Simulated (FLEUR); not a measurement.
# RbCl under changes of volume

One of the cells (30.488 Å³/atom); the others are scaled copies at fixed shape and fractional positions:

```
Rb Cl
1.0
     3.93597    0.00000    0.00000
     0.00000    3.93597    0.00000
     0.00000    0.00000    3.93597
Rb Cl
1 1
Direct
  0.00000 0.00000 0.00000
  0.50000 0.50000 0.50000
```

Measurements of this composition are mostly on another form, of space group No. 225.

| Property | Result |
| --- | --- |
| Program | FLEUR MaX-R8.1 (later development tree) |
| Functional | PBE |
| Potentials or basis | all-electron |
| Basis | FLAPW |
| Kmax | 4.1 1/bohr |
| k mesh | 7 × 7 × 7 |
| Occupations | fermi-dirac, width 0.05 eV |
| Spin | no spin polarisation |

```tsv
volume (Å³/atom)	energy over the lowest point (meV/atom)	gap on the mesh (eV)
28.658	22.96	5.29
29.268	14.78	5.19
29.878	8.62	5.09
30.488	4.23	4.99
31.098	1.44	4.91
31.707	?	?
32.317	0.00	4.74
```

Task: What does the run at 31.707 Å³/atom give?

Result: Energy over the lowest point 0.08 meV/atom; gap on the mesh 4.82 eV.

Worked out: A Birch-Murnaghan fit of order 3 (a polynomial in V^(-2/3)) to the other rows has its minimum at 32.05 Å³/atom with B0 = V·E''(V) = 16.5 GPa and B' = 4.8. It gives 0.08 meV/atom at 31.707 Å³/atom, against the run's 0.08. A straight line through the other rows of the gap, of slope -4.58 eV per unit of ln V, gives 4.82 eV, against the run's 4.82.

Energies are extrapolated to zero smearing.

Caveats: an odd mesh through Γ misses points on the zone boundary, where band edges often lie. Spin-orbit coupling on Rb is left out.

Cost: 7 timed runs behind this (PBE equation of state; inputs of 2 atoms) took 28 to 33 s of wall time each (median 31 s), on one thread of Arm Neoverse V2. Launch command: `inpgen -f crystal.txt -profile fastHighL; fleur_MPI`. The hosts were shared with other jobs, which can slow a run.
